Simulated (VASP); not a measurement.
Runs of VASP 6.6.1 on MgTe. The structure is cubic, space group Fm-3m (No. 225). Conventional cell: a = 5.945 Å, b = 5.945 Å, c = 5.945 Å, α = 90.00°, β = 90.00°, γ = 90.00°. Te (site symmetry m-3m) is surrounded by 6 Mg at 2.97 Å. Mg (site symmetry m-3m) has 6 Te at 2.97 Å as nearest neighbours. The cell comes from a database or a generator and needn't be the stable form of this composition.

```csv
task,level,potentials or basis,spin,cell,k mesh,cutoff (eV),smearing,grid for exact exchange (PRECFOCK),exchange at q = 0,share of exact exchange,other keys,mesh quality,gap on the mesh (eV),pressure (GPa)
optical spectrum,r2SCAN-EpsX+rVV10,"VASP PAW PBE potentials, release 64 (Te, Mg_pv)",off,volume scaled by 1.25,4 × 4 × 4,520,gaussian 0.05 eV,Fast,truncated,0.0934,"several, not listed",coarse,1.20,-7.4
single point,r2SCAN50+ULG,"VASP PAW PBE potentials, release 64 (Te, Mg)","SOC, no magnetisation",as given,4 × 4 × 4,520,gaussian 0.05 eV,Normal,truncated,-,-,coarse,-,-2.5
Born charges and dielectric tensor,rSCAN,"VASP PAW PBE potentials, release 64 (Te, Mg)",off,as given,8 × 8 × 8,520,tetrahedron,-,-,-,-,not flagged,0.89,-
density of states,PBEsol+D4,"VASP PAW PBE potentials, release 64 (Te, Mg)","SOC, no magnetisation",as given,6 × 6 × 6,500,fermi-dirac 0.05 eV,-,-,-,-,not flagged,-,(b)
single point,RPBE,"VASP PAW PBE potentials, release 64 (Te, Mg)",off,as given,8 × 8 × 8,500,gaussian 0.05 eV,-,-,-,-,not flagged,(a),2.0
```

**Question.** Estimate the missing entries.

**Answer.** (a) 0.53; (b) -1.9.

Caveats: some runs use coarse meshes; the PAW data sets were made with another functional, which shifts forces and pressure a little; spin-orbit coupling is left out, which moves the levels of the heavy elements (some runs); spectra need much finer meshes, so this one isn't converged (some runs); independent-particle spectra lack excitons (some runs).

A k mesh can miss the band edges, and rows without SOC leave out spin-orbit coupling on Te.

The runs don't all hold the same shells in valence.

Cost: 5 timed runs behind this (inputs of 2 atoms) took 20 s to 34 min of wall time each (median 23 min), on one MPI rank of Intel Xeon Platinum 8375C (Ice Lake). For example: RPBE single point, 20 s. The hosts were shared, so the times are rough.
